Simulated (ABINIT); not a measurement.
Li2O:

```
O Li
1.0
     0.00000    2.32685    2.32685
     2.32685    0.00000    2.32685
     2.32685    2.32685    0.00000
O Li
1 2
Direct
  0.00000 0.00000 0.00000
  0.25000 0.25000 0.25000
  0.75000 0.75000 0.75000
```

The cell comes from a database or a generator and needn't be the stable form of this composition.

Base run:

| Property | Result |
| --- | --- |
| Program | ABINIT 10.8.3 (patched build) |
| Functional | PBEsol |
| Potentials or basis | JTH PAW PBE v2.0 |
| Cutoff | 762 eV |
| k mesh | 10 × 10 × 10 |
| Occupations | fermi-dirac, width 0.05 eV |
| Spin | no spin polarisation |

Its results: band gap on the k mesh 4.78 eV, indirect (least direct gap 4.98 eV); pressure -3.7 GPa.

Task: The run is repeated on the same cell with these changes: functional from PBEsol to AM05. What comes out?

Result: Band gap on the k mesh 4.86 eV, indirect (least direct gap 5.09 eV); pressure -2.8 GPa.

Caveats: the PAW data sets were made with another functional, which shifts forces and pressure a little.

A k mesh can miss the band edges.

Wall-clock times with 3 atoms in the input: AM05 single point, 20 s; PBEsol single point, 21 s. They ran on one thread of Arm Neoverse V2. Launch command: `abinit run.abi > log 2>&1`. Each time covers all that its run computed. The hosts were shared with other jobs.
